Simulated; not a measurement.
# MoPt: the effect of functional

Crystal: MoPt.

```
Pt Mo
1.0
     2.87681    0.00000    0.00000
    -1.43841    2.49139    0.00000
     0.00000    0.00000    4.61588
Pt Mo
1 1
Direct
  0.33333 0.66667 0.50000
  0.66667 0.33333 0.00000
```

The cell comes from a database or a generator and needn't be the stable form of this composition.

The cell isn't the ideal one: volume scaled by 1.06.

Alike in all runs:

| Property | Result |
| --- | --- |
| Program | unnamed code |
| Task | single point |
| Potentials or basis | built-in PAW |
| k mesh | 11 × 11 × 6 |
| Occupations | fermi-dirac, width 0.05 eV |
| Spin | no spin polarisation |

Task: One run gave: pressure -27.4 GPa. Which functional did it use?
A. r2SCAN
B. LDA
C. PBEsol

Result: B.

| functional | cutoff | pressure (GPa) |
| --- | --- | --- |
| LDA | 420 eV (not typed: the program's choice for these potentials) | -27.4 |
| PBEsol | 420 eV (not typed: the program's choice for these potentials) | -23.0 |
| r2SCAN | 500 eV (not typed: the program's choice for these potentials) | -19.3 |

Caveats: the PAW data sets come from PBE, with cores solved anew for the run's functional, which leaves a small shift of forces and pressure.

Runs at the PBE level aren't shown here.

Wall time of the runs with 2 atoms in the input: PBEsol single point, 1.6 s; LDA single point, 1.9 s; r2SCAN single point, 7.1 s. They ran on 2 threads of Intel Xeon at 2.7 GHz. Each time covers all that its run computed. The hosts were shared, and the program was a development build.
